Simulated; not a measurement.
**GdSF**

The computed numbers are results of PBE, scalar-relativistic (collinear spin) in a plane-wave PAW code at 420 eV, Γ-centred 8×8×4 mesh, 0.05 eV Gaussian smearing; PAW files: the program's generated set soft_2.

```
Gd S F
1.0
     3.84948    0.00000    0.00000
     0.00000    3.84948    0.00000
     0.00000    0.00000    6.91636
Gd S F
2 2 2
Direct
  0.50000 0.00000 0.23028
  0.00000 0.50000 0.76972
  0.50000 0.00000 0.64442
  0.00000 0.50000 0.35558
  0.00000 0.00000 0.00000
  0.50000 0.50000 0.00000
```

The chain of runs began from a cell as deposited in COD, expanded in volume.

Magnetic state: ferromagnetic, site spin moments Gd 6.86 μB.

Path: Γ–X–M–Γ–Z–R–A–Z | X–R | M–A, with Γ = (0.000, 0.000, 0.000), X = (0.000, 0.500, 0.000), M = (0.500, 0.500, 0.000), Z = (0.000, 0.000, 0.500), R = (0.000, 0.500, 0.500), A = (0.500, 0.500, 0.500) in reciprocal vectors of the calculation's cell.

Is it a metal or an insulator, and if it has a gap, where are the band edges on this path?

An insulator with a gap of 1.10 eV on the path, the valence band topping at Γ and the conduction band bottoming at Γ; the smallest direct gap is 1.10 eV.

Bands as a text map, energy in eV from the Fermi level (dashes), each leg drawn with the same width, + spin up, o spin down, # both:
```
  4.86 |+++ooo###+oo+ o##o#+++++#++++  oo ##  +o o##+##o++#########oooooo##
  4.57 |#++oo oooo++ o  ###o ##o ++  +#  oooo+ooo+ o#o #+ ooooooooo  ++++  
  4.29 |ooooo#+ ++ +#++#+#oooo o#ooooo###+o +oo +  +o##+oo    +++  ++      
  4.00 |ooo##++++++o ++++++oooo#ooooooo+####o  + +++++##oo++++#oo##++++++++
  3.71 |#+ ++##oooo    +#o##+#+       +o## ++++++  ++  +  oooo ++++        
  3.43 |++###+      +    +o+++++++++++++o+++++       ++ ++      +++        
  3.14 |##+  ++++ ++    ++++###++++++++#+++           +#++++++++           
  2.86 |   ++++  +             oo     oo+              o                   
  2.57 | ++o+             + +    oo  oo+               +o                  
  2.29 |+                  o +++   oo  +               +oo                 
  2.00 |  o                     ++   o+                 +                  
  1.71 |   +               +o    o###++                  #                 
  1.43 |oo                   oooo    +                  +                  
  1.14 |oo#ooooooo       oooooooooo##ooooooooo        ooo#ooooooooo        
  0.86 |o#oooooooooooooooooo#ooo###oooooooooooooooooooooooooooooooooooooooo
  0.57 |#ooo               oo###oooooooo                oo                 
  0.29 |                                                                   
  0.00 |-------------------------------------------------------------------
 -0.29 |                                                                   
 -0.57 |++                  ++++++++++                   +                 
 -0.86 |####+              ####oooooo#++++              +o                 
 -1.14 |  #+o#            #oo  ##    o#ooo+           ###                  
 -1.43 |  oo  #         ##       ##  #o#  o#++      o## o     +++##        
 -1.71 |   ##  ##########  +       ##  ## # oo##o####  # #####ooo  ########
 -2.00 |     ##  ####  o## o  ++++++#++ ###   o########  #            oo###
 -2.29 |#########    ######+##oooooo #o#######+     #   # ############++   
 -2.57 |  #               #o                           ##                  
 -2.86 |   ##+             #          ##+            ###+                  
        Γ      X      M      Γ      Z      R      A      ZX       RM      A
```

Formal charges Gd³⁺, S²⁻, F⁻ leave Gd³⁺ with an open 4f⁷ shell. A part-filled shell gives a gap only if something splits it: here on each such atom exchange fills one spin channel and leaves the other empty, so the half-filled shell acts almost as a closed one, and the gap is 1.10 eV.

Within 0.6 eV of the edges the projected states are 81 % S 3p at the top of the valence band and 97 % Gd 4f at the bottom of the conduction band. Without a U the empty f levels lie too low, so this edge is partly the functional's doing; with a U it could pass to the Gd d band and the gap widen.

Semilocal functionals without a U place occupied f levels too high and empty ones too low, so gaps that touch them come out too small. These numbers lack spin–orbit coupling. The run wasn't fully tested for a lower electronic state. Site moments are of spin, integrated over atomic spheres.

Cost: the run behind this (6 atoms in its input, 2 SCF iterations) took 42 s (wall time) on 4 threads of Arm Neoverse V2, with a peak memory of 1.1 GiB. Command: `dft run input.yaml --threads 4 --pin off --max-ram 8192MiB --backend cpu --events-out ev --progress --plain --runs-dir out`. The host was shared with other jobs. The program was a development build.
